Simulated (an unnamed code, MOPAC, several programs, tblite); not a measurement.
# What each method gives for NaLuO₂ (R-3m)

A 4-atom cell of NaLuO₂ (R-3m) from a materials database, relaxed with r2SCAN in the unnamed code, was computed with several methods. The symmetry is R-3m (No. 166, trigonal); conventional cell a = 3.317 Å, c = 16.439 Å, 13.05 Å³ an atom. Around Na lie 6 O at 2.48 Å; around Lu lie 6 O at 2.24 Å; around O lie 3 Lu at 2.24 Å and 3 Na at 2.48 Å. (Simulation; spin polarisation is off.)

```
Na Lu O
1.0
     1.65855    0.95757    5.47979
    -1.65855    0.95757    5.47979
     0.00000   -1.91513    5.47979
Na Lu O
1 1 2
Direct
  0.00000 0.00000 0.00000
  0.50000 0.50000 0.50000
  0.23705 0.23705 0.23705
  0.76295 0.76295 0.76295
```

Gaps and times are for a single point on this cell; volume and bulk modulus come from each method's own relaxation or energy curve at fixed shape, which is too stiff where a cell has free coordinates or axes. Times are rough, from shared hosts (Arm Neoverse V1), and each method has its own mesh and cell size. A dagger marks a closed or tiny gap in a crystal that DFT finds insulating: a failure of the method or a wrong SCF state. A double dagger marks a value from a curve with shape and coordinates held. PM6 (MOPAC): levels, charges or heat of formation failed a check of plausibility, so no values are given. PM6 (MOPAC), PM7 (MOPAC), GFN1-xTB (tblite), GFN2-xTB (tblite) treat a cluster of cells at its zone centre, which samples few k points: where these miss a band edge, the gap comes out too large for that reason alone. Gaps from k meshes are read at a limited set of points (mesh, symmetry points, PBE's band edges), so each method's own least gap may be somewhat smaller. xTB and the PM methods were fitted mostly to molecules, and can miss a solid's gap by electronvolts. d marks a direct gap, i an indirect one (no mark: not told apart), a dash a value that wasn't computed or didn't pass its checks.

```json
{"method": "light PBE (260 eV and a coarse mesh)", "kind": "light plane-wave", "gap (eV)": "3.84 d", "own volume (Å³/atom)": "–", "bulk modulus (GPa)": "–", "atoms computed": "4", "processor time": "1.4 s"}
{"method": "GFN1-xTB (tblite)", "kind": "tight binding", "gap (eV)": "1.52", "own volume (Å³/atom)": "–", "bulk modulus (GPa)": "–", "atoms computed": "108", "processor time": "–"}
{"method": "PM7 (MOPAC)", "kind": "semi-empirical", "gap (eV)": "4.32", "own volume (Å³/atom)": "–", "bulk modulus (GPa)": "–", "atoms computed": "108", "processor time": "–"}
{"method": "PBE", "kind": "semilocal", "gap (eV)": "3.77 d", "own volume (Å³/atom)": "13.51", "bulk modulus (GPa)": "120‡", "atoms computed": "4", "processor time": "12 s"}
{"method": "GFN2-xTB (tblite)", "kind": "tight binding", "gap (eV)": "0.11†", "own volume (Å³/atom)": "–", "bulk modulus (GPa)": "–", "atoms computed": "108", "processor time": "–"}
{"method": "PM6 (MOPAC)", "kind": "semi-empirical", "gap (eV)": "–", "own volume (Å³/atom)": "–", "bulk modulus (GPa)": "–", "atoms computed": "108", "processor time": "–"}
{"method": "r2SCAN", "kind": "semilocal", "gap (eV)": "4.42 d", "own volume (Å³/atom)": "13.05", "bulk modulus (GPa)": "134‡", "atoms computed": "4", "processor time": "27 s"}
```

Against r2SCAN (4.42 eV) and with closed or daggered gaps left aside, the nearest gap at the points sampled is that of PM7 (MOPAC) (-0.10 eV) and the farthest that of GFN1-xTB (tblite) (-2.90 eV). r2SCAN is only a yardstick of convenience: semilocal gaps usually lie below measured ones, which GLLB-SC and hybrids aim to mend.

Runs without a result: GLLB-SC (GPAW) (single point), PBE/single zeta (GPAW) (single point).

Spin-orbit coupling is left out.
